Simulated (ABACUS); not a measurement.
Li2Se:

```
Se Li
1.0
     0.00000    3.00250    3.00250
     3.00250    0.00000    3.00250
     3.00250    3.00250    0.00000
Se Li
1 2
Direct
  0.00000 0.00000 0.00000
  0.75000 0.75000 0.75000
  0.25000 0.25000 0.25000
```

| Quantity | Value |
| --- | --- |
| Program | ABACUS 3.10.1 |
| Task | single point |
| Functional | PBEsol |
| Potentials or basis | PseudoDojo NC SR 0.4.1 PBEsol standard |
| Cutoff | 1184 eV |
| Density cutoff | 4735 eV |
| Basis | plane waves |
| k mesh | 8 × 8 × 8 |
| Occupations | fermi-dirac, width 0.05 eV |
| Spin | no spin polarisation |

On this cell: pressure -1.0 GPa; largest force zero by symmetry; band gap on the k mesh 2.84 eV, indirect (least direct gap 3.23 eV).

The same run follows on a disturbed copy (atoms moved at random, drawn with an rms of 0.05 Å):

```
Se Li
1.0
     0.00000    3.00250    3.00250
     3.00250    0.00000    3.00250
     3.00250    3.00250    0.00000
Se Li
1 2
Direct
  0.99757 0.99080 0.00374
  0.75222 0.75467 0.74806
  0.25245 0.24241 0.26134
```

Task: What does the disturbed cell give?

Result: The energy moves by +1.9 meV/atom; pressure -1.0 GPa; largest force 0.151 eV/Å; band gap on the k mesh 2.80 eV, indirect (least direct gap 3.20 eV).

Forces on the atoms (eV/Å):
```
Se   0.079  0.059  0.114
Li  -0.036  0.024 -0.112
Li  -0.042 -0.084 -0.002
```

Stress tensor (GPa, compression positive):
```
-0.98  0.13 -0.10
 0.13 -0.96  0.01
-0.10  0.01 -0.98
```

A k mesh can miss the band edges.

Cost: of two timed runs behind this (PBEsol single point; inputs of 3 atoms), the shorter needed 15 s of wall time and the longer 1.9 min, on 4 MPI ranks of Intel Xeon Platinum 8375C (Ice Lake). Launch command: `OMP_NUM_THREADS=1 mpirun -np 4 abacus > log`. The hosts were shared with other jobs.
